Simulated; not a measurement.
# Ti3B4: a trial structure relaxed

Where does Ti3B4 go from the start given, structure listed in a database for this formula (Immm, No. 71)?

Method: DFT PBE, scalar-relativistic, plane waves, PAW.

1 further run of the same task is left out (it didn't finish).

### 1 The structure to begin with

Symmetry: Immm, No. 71, orthorhombic system. Conventional cell: a = 3.035 Å, b = 3.260 Å, c = 13.725 Å, α = 90.00°, β = 90.00°, γ = 90.00°. Ti (site symmetry mm2) is surrounded by 7 B at 2.33 to 2.51 Å. Around Ti (site symmetry mmm) lie 12 B at 2.40 to 2.43 Å. B (site symmetry mm2) has 2 B at 1.78 Å and 7 Ti at 2.35 to 2.51 Å as nearest neighbours. Around B (site symmetry mm2) lie 3 B at 1.77 to 1.78 Å and 6 Ti at 2.33 to 2.40 Å.

As a file:

```
Ti B
1.0
    -1.51765    1.62991    6.86265
     1.51765   -1.62991    6.86265
     1.51765    1.62991   -6.86265
Ti B
3 4
Direct
  0.18540 0.68540 0.50000
  0.81460 0.31460 0.50000
  0.00000 0.00000 0.00000
  0.36822 0.86822 0.50000
  0.63178 0.13178 0.50000
  0.43567 0.43567 0.00000
  0.56433 0.56433 0.00000
```

### 2 A first look at the start

Contents of input.yaml:

```yaml
crystal:
  lattice:
    - [-1.517645675, 1.62991173, 6.86264823]
    - [1.517645675, -1.62991173, 6.86264823]
    - [1.517645675, 1.62991173, -6.86264823]
  atoms:
    - { symbol: Ti, position: [0.18540214, 0.68540214, 0.5] }
    - { symbol: Ti, position: [0.81459786, 0.31459786, 0.5] }
    - { symbol: Ti, position: [0.0, 0.0, 0.0] }
    - { symbol: B, position: [0.3682165, 0.8682165, 0.5] }
    - { symbol: B, position: [0.6317835, 0.1317835, 0.5] }
    - { symbol: B, position: [0.43567449, 0.43567449, 0.0] }
    - { symbol: B, position: [0.56432551, 0.56432551, 0.0] }
basis:
  ecutwfc: 420
kpoints:
  mp_grid: { grid: [8, 8, 8] }
hamiltonian:
  xc: pbe
scf:
  occupations: { method: gaussian, width: 0.1 }
  lower_state_search: "off"
output:
  forces: true
  stress: true
  eigenvalues: true
```

Command:

```sh
$ dft run input.yaml --threads 1 --pin off --max-ram 2560MiB --backend cpu --events-out ev --progress --plain --runs-dir out
```

The log of the run, shortened:

```text
[...]
SCF converged after 7 iterations
Free energy (F): -8129.259373 eV
[...]
E sigma→0 (E₀):  -8129.253771 eV
Entropy (-TS):   -0.011203 eV (-1.600 meV/atom)
Fermi energy:    14.271794 eV
[...]
--- Forces (eV/Å), atoms counted from 1 ---
  atom   1  Ti     0.00000000     0.00000000    -0.07084536
  atom   2  Ti     0.00000000     0.00000000     0.07084536
  atom   3  Ti     0.00000000     0.00000000    -0.00000000
  atom   4  B      0.00000000     0.00000000     0.02708860
  atom   5  B      0.00000000     0.00000000    -0.02708860
  atom   6  B      0.00000000     0.00000000    -0.03585736
  atom   7  B      0.00000000     0.00000000     0.03585736
[...]
--- Stress (GPa, compression-positive) ---
        0.923641       0.000000       0.000000
        0.000000       0.335201       0.000000
        0.000000       0.000000       0.856402
  P = ⅓ Tr σ = 0.7051 GPa (7.051 kbar)
--- Band table (eV; the first three rows and the last of 95) ---
[...]
```

Wall time 11 s (1 thread of Arm Neoverse V1, shared host); peak memory 0.42 GiB.

The probe gives pressure 0.7 GPa, largest force 0.07 eV/Å, gap on this mesh none (metal). The gap decides the next run's mesh: 16×16×16 points.

### 3 Full relaxation

Edit input.yaml of step 2 so:

```diff
@@ -16,3 +16,3 @@
 kpoints:
-  mp_grid: { grid: [8, 8, 8] }
+  mp_grid: { grid: [16, 16, 16] }
 hamiltonian:
@@ -21,3 +21,2 @@
   occupations: { method: gaussian, width: 0.1 }
-  lower_state_search: "off"
 output:
@@ -26 +25,6 @@
   eigenvalues: true
+relax:
+  adjacent_minimum: "off"
+  f_tol: 0.01
+  max_steps: 80
+  cell: { stress_tol: 0.05 }
```

Command:

```sh
$ dft run input.yaml --threads 1 --pin off --max-ram 2560MiB --backend cpu --events-out ev --progress --plain --runs-dir out
```

The log of the run:

```text
Warning: RAYON_NUM_THREADS=1 ignored (pool sized by the plan → 1); use --threads N
basis.fft_grid_basis auto: the FFT boxes are laid along the combinations [[1, 0, 1], [0, 1, 1], [0, 0, 1]] of the cell's own vectors, 3.260, 3.035 and 7.215 Å long. The dense box has 24×24×50 points. Along the cell's own vectors, as sized, it would have 50×50×50, 4.34 times as many. Of the 8 symmetry operations that the crystal satisfies within crystal.symmetry.tolerance (time reversal apart; of a slab, those that keep its plane) the dense box along the cell's own vectors carries 8, and the one as laid loses 6 of those. basis.fft_grid_basis: typed keeps the cell's own vectors: state it where this run's energies or levels are differenced outside the engine with another run's, or held beside a run that keeps those vectors.
Engine: dft, aarch64-unknown-linux-gnu
Pseudopotentials: kind: paw
Pseudopotential: Ti, paw, valence charge 12, recommended cutoff 420 eV (normal), Ti.paw
Pseudopotential: B, paw, valence charge 3, recommended cutoff 420 eV (normal), B.paw
Functional definition: PBE
  parameter kappa = 0.804
  parameter beta = 0.06672455060314922
  exchange = pbe_x(kappa = kappa, mu = beta*pi^2/3)
  correlation = pbe_c(beta = beta)
Crystal: 7 atoms, lattice volume = 67.903 Å³
Basis set: ecut = 420 eV, 1319 PW (Γ), FFT grids on a1+a3, a2+a3, a3, exchange–correlation on 48×48×100 points (8 copies of the dense FFT grid, shifted against one another)
Bands: 31, of which v1, the nominal top of the filled ones, is band 24 counted from 1 (23 counted from 0)
Symmetry: 8 space group operations
Space group: Immm (ITA 71), of the structure as read, at distance tolerance 4.1e-5 Å
k-points: 621 of 4096
Non-local potential: Ti, projectors of the file, l = 0: 3, l = 1: 2, l = 2: 3, l = 3: 1
Non-local potential: B, projectors of the file, l = 0: 2, l = 1: 2, l = 2: 1
PAW form: soft (Blöchl's): semilocal exchange-correlation on the pseudo side does not see the compensation charge
PAW one-centre angular grid: Ti, 590 points (default); XC on 64 Gauss nodes
PAW one-centre angular grid: B, 110 points (default); XC on 64 Gauss nodes
Initial density: superposition of atomic densities (neutral atoms: chi_scale 0, normalization atom), corrected by the library's trained network
Initial wavefunctions: pseudopotential atomic-orbital guess
Functional: x = pbe(κ = 0.804, μ = 0.2195149727645171), c = pbe(β = 0.06672455060314922)
SCF iter   1: F=—  HF=-8129.270662 eV  |F-HF|=—  |Δ(HF+E_count)|=         —  Δρ=7.74e-3  dr2=1.50e-1  ethr=1.77e-3  ⟨swp⟩=5.0  Hψ=76635  notcnv=0  defer=68
preconditioner: auto → Kerker (q_TF=auto, 2.575 Å⁻¹)  [metal: Δε(μ)=0.003 eV  Ē_g=6.335 eV  σ=0.100 eV  W_gap=0.02  n_scr=20 (ndim 8)  ℏωp=22.1 eV  f_vac=0.000  D(μ)=2.35/eV (n_scr^D=20)]
SCF iter   2: F=—  HF=-8129.260520 eV  |F-HF|=—  |Δ(HF+E_count)|=   1.01e-2  Δρ=3.96e-3  dr2=4.83e-2  ethr=3.11e-4  ⟨swp⟩=1.0  Hψ=24227  notcnv=0  defer=89
SCF iter   3: F=—  HF=-8129.255930 eV  |F-HF|=—  |Δ(HF+E_count)|=   4.59e-3  Δρ=5.64e-4  dr2=7.73e-4  ethr=1.01e-4  ⟨swp⟩=1.8  Hψ=19451  notcnv=0  defer=89
SCF iter   4: F=—  HF=-8129.255784 eV  |F-HF|=—  |Δ(HF+E_count)|=   1.45e-4  Δρ=1.68e-4  dr2=3.09e-5  ethr=1.61e-6  ⟨swp⟩=2.0  Hψ=23393  notcnv=0  defer=89
SCF iter   5: F=—  HF=-8129.255805 eV  |F-HF|=—  |Δ(HF+E_count)|=   2.09e-5  Δρ=6.06e-5  dr2=3.39e-6  ethr=6.43e-8  ⟨swp⟩=2.0  Hψ=29046  notcnv=0  defer=375
SCF iter   6: F=—  HF=-8129.255805 eV  |F-HF|=—  |Δ(HF+E_count)|=   7.37e-7  Δρ=1.46e-5  dr2=1.81e-7  ethr=7.06e-9  ⟨swp⟩=2.9  Hψ=33700  notcnv=0  defer=388
SCF iter   7: F=-8129.255805 eV  HF=-8129.255805 eV  |F-HF|=3.45e-9  |Δ(HF+E_count)|=   1.43e-8  Δρ=3.03e-6  dr2=6.94e-9  ethr=2.08e-10  ⟨swp⟩=8.7  Hψ=70550  notcnv=0
SCF 1 converged in 7 iterations: F = -8129.255805 eV  dr2 = 6.94e-9
relax step   1: F+E_penalty+E_count = -8129.25580450 eV  Δ(F+E_penalty+E_count) = +0.000e0 eV  max|allowed force component| = 5.229e-2 eV/Å  Δτ_max = 0.0000 Å  P = +0.718 GPa  Ω = 67.903 Å³  (7 SCF iters, dr2 threshold 1.00e-7 eV, accepted)
Crystal: 7 atoms, lattice volume = 68.163 Å³
Initial density: handed on by an earlier stage of this run
Initial wavefunctions: those handed on with the density
iter 1 solved again at ethr=9.00e-6 eV; its pass at ethr=3.10e-3 eV (dr2=4.32e-3 eV) is discarded
SCF iter   1: F=—  HF=-8129.256580 eV  |F-HF|=—  |Δ(HF+E_count)|=         —  Δρ=1.25e-3  dr2=4.27e-3  ethr=9.00e-6  ⟨swp⟩=1.1  Hψ=85860  notcnv=0
preconditioner: auto → Kerker (q_TF=auto, 2.573 Å⁻¹)  [metal: Δε(μ)=0.003 eV  Ē_g=6.334 eV  σ=0.100 eV  W_gap=0.02  n_scr=20 (ndim 8)  ℏωp=22.0 eV  f_vac=0.000  D(μ)=2.47/eV (n_scr^D=20)]
SCF iter   2: F=—  HF=-8129.256286 eV  |F-HF|=—  |Δ(HF+E_count)|=   2.94e-4  Δρ=6.38e-4  dr2=1.49e-3  ethr=8.89e-6  ⟨swp⟩=1.0  Hψ=19251  notcnv=0
SCF iter   3: F=—  HF=-8129.256127 eV  |F-HF|=—  |Δ(HF+E_count)|=   1.59e-4  Δρ=1.03e-4  dr2=3.71e-5  ethr=3.11e-6  ⟨swp⟩=1.5  Hψ=19708  notcnv=0
SCF iter   4: F=—  HF=-8129.256147 eV  |F-HF|=—  |Δ(HF+E_count)|=   2.03e-5  Δρ=3.80e-5  dr2=2.11e-6  ethr=7.73e-8  ⟨swp⟩=2.0  Hψ=24254  notcnv=0
iter 5 did not close the SCF: its close was put off for the readings that it lacked (scf_convergence_deferred on its scf_iter line)
SCF iter   5: F=-8129.256146 eV  HF=-8129.256146 eV  |F-HF|=3.76e-8  |Δ(HF+E_count)|=   4.85e-7  Δρ=1.00e-5  dr2=6.71e-8  ethr=4.39e-9  ⟨swp⟩=2.0  Hψ=25194  notcnv=0
SCF iter   6: F=-8129.256146 eV  HF=-8129.256146 eV  |F-HF|=3.25e-9  |Δ(HF+E_count)|=   8.38e-9  Δρ=2.46e-6  dr2=5.12e-9  ethr=1.40e-10  ⟨swp⟩=2.5  Hψ=62189  notcnv=0
the search or the solves at the SCF's close seem to have found levels that the self-consistency loop had missed (the run counts 1). By its estimate they hold under 1e-12 electrons; where the run keeps them, the occupations were computed again with them
SCF 2 converged in 6 iterations: F = -8129.256146 eV  dr2 = 5.12e-9
relax step   2: F+E_penalty+E_count = -8129.25614639 eV  Δ(F+E_penalty+E_count) = -3.419e-4 eV  max|allowed force component| = 3.517e-2 eV/Å  Δτ_max = 0.0053 Å  P = -0.083 GPa  Ω = 68.163 Å³  energy of the carried Pulay correction = -2.601e-4 eV  (6 SCF iters, dr2 threshold 7.00e-7 eV, accepted)
Crystal: 7 atoms, lattice volume = 68.113 Å³
iter 1 solved again at ethr=1.37e-6 eV; its pass at ethr=3.10e-3 eV (dr2=6.57e-4 eV) is discarded
SCF iter   1: F=—  HF=-8129.256378 eV  |F-HF|=—  |Δ(HF+E_count)|=         —  Δρ=4.33e-4  dr2=6.47e-4  ethr=1.37e-6  ⟨swp⟩=1.0  Hψ=82944  notcnv=0
preconditioner: auto → Kerker (q_TF=auto, 2.574 Å⁻¹)  [metal: Δε(μ)=0.001 eV  Ē_g=6.339 eV  σ=0.100 eV  W_gap=0.01  n_scr=20 (ndim 8)  ℏωp=22.0 eV  f_vac=0.000  D(μ)=2.45/eV (n_scr^D=20)]
SCF iter   2: F=—  HF=-8129.256349 eV  |F-HF|=—  |Δ(HF+E_count)|=   2.94e-5  Δρ=2.33e-4  dr2=2.37e-4  ethr=1.35e-6  ⟨swp⟩=1.0  Hψ=19251  notcnv=0
SCF iter   3: F=—  HF=-8129.256324 eV  |F-HF|=—  |Δ(HF+E_count)|=   2.53e-5  Δρ=3.43e-5  dr2=3.12e-6  ethr=4.95e-7  ⟨swp⟩=1.6  Hψ=19841  notcnv=0
SCF iter   4: F=—  HF=-8129.256344 eV  |F-HF|=—  |Δ(HF+E_count)|=   2.01e-5  Δρ=1.06e-5  dr2=1.20e-7  ethr=6.49e-9  ⟨swp⟩=2.0  Hψ=24774  notcnv=0
iter 5 did not close the SCF: its close was put off for the readings that it lacked (scf_convergence_deferred on its scf_iter line)
SCF iter   5: F=-8129.256344 eV  HF=-8129.256344 eV  |F-HF|=4.74e-9  |Δ(HF+E_count)|=   2.84e-8  Δρ=2.88e-6  dr2=6.62e-9  ethr=2.50e-10  ⟨swp⟩=2.2  Hψ=29600  notcnv=0
SCF iter   6: F=-8129.256344 eV  HF=-8129.256344 eV  |F-HF|=5.02e-10  |Δ(HF+E_count)|=  9.94e-10  Δρ=9.38e-7  dr2=6.46e-10  ethr=1.38e-11  ⟨swp⟩=2.2  Hψ=59519  notcnv=0
SCF 3 converged in 6 iterations: F = -8129.256344 eV  dr2 = 6.46e-10
relax step   3: F+E_penalty+E_count = -8129.25634380 eV  Δ(F+E_penalty+E_count) = -1.974e-4 eV  max|allowed force component| = 9.642e-3 eV/Å  Δτ_max = 0.0020 Å  P = +0.048 GPa  Ω = 68.113 Å³  energy of the carried Pulay correction = -2.100e-4 eV  (6 SCF iters, dr2 threshold 8.43e-8 eV, accepted)
Crystal: 7 atoms, lattice volume = 68.127 Å³
iter 1 solved again at ethr=6.93e-8 eV; its pass at ethr=3.10e-3 eV (dr2=3.32e-5 eV) is discarded
SCF iter   1: F=—  HF=-8129.256315 eV  |F-HF|=—  |Δ(HF+E_count)|=         —  Δρ=1.09e-4  dr2=3.29e-5  ethr=6.93e-8  ⟨swp⟩=1.0  Hψ=82974  notcnv=0
preconditioner: auto → Kerker (q_TF=auto, 2.574 Å⁻¹)  [metal: Δε(μ)=0.003 eV  Ē_g=6.338 eV  σ=0.100 eV  W_gap=0.01  n_scr=20 (ndim 8)  ℏωp=22.0 eV  f_vac=0.000  D(μ)=2.45/eV (n_scr^D=20)]
SCF iter   2: F=—  HF=-8129.256348 eV  |F-HF|=—  |Δ(HF+E_count)|=   3.32e-5  Δρ=5.86e-5  dr2=1.13e-5  ethr=6.86e-8  ⟨swp⟩=1.0  Hψ=19251  notcnv=0
SCF iter   3: F=—  HF=-8129.256339 eV  |F-HF|=—  |Δ(HF+E_count)|=   8.48e-6  Δρ=7.91e-6  dr2=2.08e-7  ethr=2.36e-8  ⟨swp⟩=2.1  Hψ=22935  notcnv=0
SCF iter   4: F=—  HF=-8129.256339 eV  |F-HF|=—  |Δ(HF+E_count)|=   1.49e-7  Δρ=3.30e-6  dr2=1.19e-8  ethr=4.33e-10  ⟨swp⟩=2.0  Hψ=24725  notcnv=0
iter 5 did not close the SCF: its close was put off for the readings that it lacked (scf_convergence_deferred on its scf_iter line)
SCF iter   5: F=-8129.256339 eV  HF=-8129.256339 eV  |F-HF|=4.78e-10  |Δ(HF+E_count)|=   2.66e-9  Δρ=7.78e-7  dr2=6.84e-10  ethr=2.48e-11  ⟨swp⟩=2.1  Hψ=25348  notcnv=0
SCF iter   6: F=-8129.256339 eV  HF=-8129.256339 eV  |F-HF|=2.46e-11  |Δ(HF+E_count)|=  1.07e-10  Δρ=1.69e-7  dr2=3.52e-11  ethr=1.42e-12  ⟨swp⟩=2.0  Hψ=55181  notcnv=0
SCF 4 converged in 6 iterations: F = -8129.256339 eV  dr2 = 3.52e-11
relax step   4: F+E_penalty+E_count = -8129.25633920 eV  Δ(F+E_penalty+E_count) = +4.596e-6 eV  max|allowed force component| = 4.946e-4 eV/Å  Δτ_max = 0.0005 Å  P = -0.006 GPa  Ω = 68.127 Å³  energy of the carried Pulay correction = -2.245e-4 eV  (6 SCF iters, dr2 threshold 9.65e-9 eV, accepted)
Initial wavefunctions: pseudopotential atomic-orbital guess (no wavefunctions were taken with the density)
iter 1 solved again at ethr=3.29e-9 eV; its pass at ethr=3.10e-3 eV (dr2=1.58e-6 eV) is discarded
SCF iter   1: F=—  HF=-8129.256538 eV  |F-HF|=—  |Δ(HF+E_count)|=         —  Δρ=4.81e-5  dr2=3.73e-8  ethr=3.29e-9  ⟨swp⟩=3.9  Hψ=134480  notcnv=0
SCF iter   2: F=—  HF=-8129.256570 eV  |F-HF|=—  |Δ(HF+E_count)|=   3.20e-5  Δρ=2.44e-5  dr2=9.50e-9  ethr=7.77e-11  ⟨swp⟩=2.0  Hψ=31397  notcnv=0
iter 3 did not close the SCF: its close was put off for the readings that it lacked (scf_convergence_deferred on its scf_iter line)
SCF iter   3: F=-8129.256571 eV  HF=-8129.256571 eV  |F-HF|=2.00e-10  |Δ(HF+E_count)|=   8.01e-7  Δρ=5.32e-7  dr2=3.79e-11  ethr=1.98e-11  ⟨swp⟩=1.0  Hψ=19251  notcnv=0
iter 4 did not close the SCF: its close was put off for the readings that it lacked (scf_convergence_deferred on its scf_iter line)
SCF iter   4: F=-8129.256571 eV  HF=-8129.256571 eV  |F-HF|=3.64e-12  |Δ(HF+E_count)|=  2.12e-10  Δρ=1.52e-7  dr2=7.70e-12  ethr=1.00e-12  ⟨swp⟩=1.0  Hψ=19255  notcnv=0
iter 5 did not close the SCF: its close was put off for the readings that it lacked (scf_convergence_deferred on its scf_iter line)
SCF iter   5: F=-8129.256571 eV  HF=-8129.256571 eV  |F-HF|=1.82e-12  |Δ(HF+E_count)|=  5.46e-12  Δρ=1.98e-8  dr2=2.41e-13  ethr=1.00e-12  ⟨swp⟩=1.0  Hψ=19251  notcnv=0
iter 6 did not close the SCF: its close was put off for the readings that it lacked (scf_convergence_deferred on its scf_iter line)
SCF iter   6: F=-8129.256571 eV  HF=-8129.256571 eV  |F-HF|=0.00e0  |Δ(HF+E_count)|=  1.82e-12  Δρ=5.77e-9  dr2=4.76e-14  ethr=1.00e-12  ⟨swp⟩=1.0  Hψ=19251  notcnv=0
SCF iter   7: F=-8129.256571 eV  HF=-8129.256571 eV  |F-HF|=3.64e-12  |Δ(HF+E_count)|=    0.00e0  Δρ=1.52e-9  dr2=2.02e-15  ethr=1.00e-12  ⟨swp⟩=1.9  Hψ=43037  notcnv=0
SCF 5 converged in 7 iterations: F = -8129.256571 eV  dr2 = 2.02e-15
relax step   5: F+E_penalty+E_count = -8129.25657094 eV  Δ(F+E_penalty+E_count) = -2.317e-4 eV  max|allowed force component| = 4.980e-4 eV/Å  Δτ_max = 0.0000 Å  P = -0.002 GPa  Ω = 68.127 Å³  stress off target by 1.66e-2 GPa  SCF on the basis re-selected at this cell (its energy is not comparable with the rows above)  (7 SCF iters)
basis re-selected at this cell: Δ(F+E_penalty+E_count) = -2.317e-4 eV, ΔP = +0.003 GPa vs the last step (what re-selecting the basis moved, of the pressure what is left beyond the Pulay correction that the steps carried, after the strain that the cell walked since its last selection, with what the two solves' SCF thresholds leave and, on support functions, any second-order correction that the steps lacked; it is no measure of the basis error at this ecutwfc). This SCF's stress stands 1.66e-2 GPa from its target on what of the cell is left free (relax.cell.stress_tol is 5.00e-2 GPa) and its largest allowed force component is 4.98e-4 eV/Å (relax.f_tol is 1.00e-2 eV/Å): within both
SCF converged after 7 iterations
Free energy (F): -8129.256571 eV
Harris-Foulkes:  -8129.256571 eV  (|F-HF|=3.64e-12)
Internal energy: -8129.244308 eV  (E = F + TS)
E sigma→0 (E₀):  -8129.250440 eV
Entropy (-TS):   -0.012263 eV (-1.752 meV/atom)
Fermi energy:    14.222261 eV
--- Per-component energies (eV) ---
  E_band       = -338.624702
  E_kinetic    = 1020.447288
  E_local      = -2363.834836  (includes V_loc(G=0)·N_el)
  E_nonlocal   = 64.352572
  E_hartree    = 994.320865
  E_xc         = -427.178581
  E_vxc        = -526.938017  (∫ρ·V_xc dr)
  E_paw        = -3455.941838  (= ΣΔE_a)
  E_vpaw       = -521.293784  (= ΣTr[D̂ρ^β])
  E_aug_tail   = 0.000344  (compensation charges beyond the density's cutoff)
  E_ewald      = -3961.410122
  E_smearing   = -0.012263  (= −TS)
  E_closure    = 0.000000  (closes the sum)
  Σ components = -8129.256571   (vs F -8129.256571, Δ=0.00e0)
--- Forces (eV/Å), atoms counted from 1 ---
  atom   1  Ti     0.00000000     0.00000000    -0.00049796
  atom   2  Ti     0.00000000     0.00000000     0.00049796
  atom   3  Ti     0.00000000     0.00000000     0.00000000
  atom   4  B      0.00000000     0.00000000    -0.00021313
  atom   5  B      0.00000000     0.00000000     0.00021313
  atom   6  B      0.00000000     0.00000000    -0.00004549
  atom   7  B      0.00000000     0.00000000     0.00004549
  max |Σ_I F_I| component: 4.07e-20 eV/Å
--- Stress (GPa, compression-positive) ---
        0.014845       0.000000       0.000000
        0.000000      -0.016647       0.000000
        0.000000       0.000000      -0.004313
  P = ⅓ Tr σ = -0.0020 GPa (-0.020 kbar)
--- Band table (eV; the first three rows and the last of 621) ---
  k-point 0: bands = ["-42.2982", "-41.9730", "-41.8732", "-18.6214", "-18.6169", "-18.4292", "-18.3593", "-18.3034", "-18.1317", "-18.0930", "-18.0424", "-17.9572", "2.0657", "4.4517", "6.7362", "10.8438", "11.8469", "11.9791", "12.0001", "12.1013", "12.4018", "12.8338", "13.0160", "14.0001", "15.7575", "16.0356", "16.3327", "16.4879", "17.0129", "17.3078", "17.5315"]
  k-point 1: bands = ["-42.2967", "-41.9698", "-41.8737", "-18.6265", "-18.6158", "-18.4461", "-18.3510", "-18.3078", "-18.1413", "-18.0980", "-18.0373", "-17.9680", "2.1684", "4.5073", "6.8509", "10.8766", "11.3093", "11.7046", "11.8268", "12.1087", "12.4331", "13.0645", "13.2622", "14.1917", "15.5691", "15.9078", "16.1829", "16.4120", "16.9607", "17.1485", "17.6136"]
  k-point 2: bands = ["-42.2923", "-41.9606", "-41.8752", "-18.6407", "-18.6122", "-18.4841", "-18.3390", "-18.3196", "-18.1641", "-18.1119", "-18.0284", "-17.9973", "2.4655", "4.6709", "7.1751", "10.5231", "10.9176", "11.0830", "11.5981", "11.8015", "12.5662", "13.3744", "13.6191", "14.1449", "15.0339", "15.9748", "16.1042", "16.3046", "16.8815", "16.9498", "17.5162"]
  k-point 620: bands = ["-42.2978", "-41.9750", "-41.8716", "-18.6535", "-18.6225", "-18.4313", "-18.3005", "-18.2645", "-18.1255", "-18.1010", "-18.0948", "-17.9613", "2.2443", "3.9129", "7.4747", "10.2016", "11.7560", "12.1167", "12.1788", "12.2692", "12.4180", "12.5756", "12.8171", "14.5091", "16.2018", "16.2151", "16.2161", "16.2614", "16.5132", "17.0547", "17.3710"]
--- Relaxed structure (4 steps of the walk, 4 accepted, 1 SCFs on fresh bases) ---
  F+E_penalty+E_count = -8129.25657094 eV   max|allowed force component| = 4.980e-4 eV/Å   (the final SCF, on the basis selected at the relaxed cell)
  cell:  # Å, volume = 68.1274 Å³
    - [-1.5196596363258525, 1.6305617808277477, 6.87350149781916]
    - [1.5196596363258525, -1.6305617808277477, 6.87350149781916]
    - [1.5196596363258525, 1.6305617808277477, -6.87350149781916]
  atoms:
    - { symbol: Ti, position: [0.18517496975818667, 0.6851749697581866, 0.49999999999999994] }
    - { symbol: Ti, position: [0.8148250302418132, 0.3148250302418133, 0.5] }
    - { symbol: Ti, position: [-1.0156241257371549e-20, -1.0156241257371549e-20, 0.0] }
    - { symbol: B, position: [0.36831747695936723, 0.8683174769593671, 0.5] }
    - { symbol: B, position: [0.6316825230406325, 0.13168252304063263, 0.49999999999999994] }
    - { symbol: B, position: [0.4356492258745019, 0.4356492258745019, 0.0] }
    - { symbol: B, position: [0.564350774125498, 0.564350774125498, 0.0] }
```

Wall time 6.9 min (1 thread of Arm Neoverse V1, shared host); peak memory 1.2 GiB.

The steps of the relaxation:

```
step  energy from step 1 (eV/cell)  largest force component (eV/Å)  pressure (GPa)  volume (Å³)
   1                        0.0000                          0.0523            0.72        67.90
   2                       -0.0003                          0.0352           -0.08        68.16
   3                       -0.0005                          0.0096            0.05        68.11
   4                       -0.0005                          0.0005           -0.01        68.13
   5                       -0.0008                          0.0005            0.00        68.13
```

Step 1 is the start. Step 5 repeats the geometry before it on a plane-wave basis chosen anew for that cell, so its energy need not be comparable with the rows above.

Lengths and angles in the start's conventional setting:

|  | before | after | change |
| --- | --- | --- | --- |
| a (Å) | 3.035 | 3.039 | +0.1 % |
| b (Å) | 3.260 | 3.261 | 0.0 % |
| c (Å) | 13.725 | 13.747 | +0.2 % |
| volume (Å³/atom) | 9.70 | 9.73 | +0.3 % |
| shortest distance (Å) | 1.766 | 1.769 | +0.2 % |
| space group (0.01 Å) | Immm | Immm | same |

The run keeps the 8 symmetry operations of the start, so it could not have lowered the symmetry.

### 4 Results

Formation energies count from the elements, computed with the same settings in runs not shown here.

| quantity | value |
| --- | --- |
| cell (conventional) | a = 3.039 Å, b = 3.261 Å, c = 13.747 Å, α = 90.00°, β = 90.00°, γ = 90.00° |
| space group | Immm (No. 71) |
| volume | 9.73 Å³/atom |
| gap on the mesh | none (metal) |
| formation energy from the elements | -0.942 eV/atom |

What this shows: The space group stayed Immm, and from the first guess the volume went from 9.70 to 9.73 Å³/atom. With -0.94 eV/atom it lies under the elements, which doesn't yet make it stable against other compounds of them.
